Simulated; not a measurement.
Crystal: YbP.

```
CELL_PARAMETERS angstrom
0.00000 2.77575 2.77575
2.77575 0.00000 2.77575
2.77575 2.77575 0.00000
ATOMIC_POSITIONS crystal
Yb 0.50000 0.50000 0.50000
P 0.00000 0.00000 0.00000
```

Program: an electronic-structure code. Alike in all runs: potentials or basis built-in PAW; spin collinear, ferromagnetic start; cell as given; cutoff (eV) 420; smearing fermi-dirac 0.05 eV. Hardware: 2 threads of Arm Neoverse V1 (shared host).

Problem. Order these runs on this cell by their wall time, lowest first.
A. task projected density of states; level PBEsol; k mesh 8 × 8 × 8
B. task single point; level PBEsol; fixed moment (μB) 1.2; k mesh 7 × 7 × 7
C. task projected density of states; level PBEsol+U; U Yb f U = 4 eV; k mesh 8 × 8 × 8; hubbard projectors ortho-atomic (the default); double counting fll (the default)

Solution. B (2.1 s), A (6.7 s), C (34 s).

Caveats: spin-orbit coupling is left out, which moves the levels of the heavy elements; without U or exact exchange the f levels are misplaced, which can close gaps and shift moments and volumes (some runs); the magnetic or orbital state may not be the lowest (some runs); the starting moments weren't kept (some runs); the total moment is fixed, so each spin has its own Fermi level (some runs).
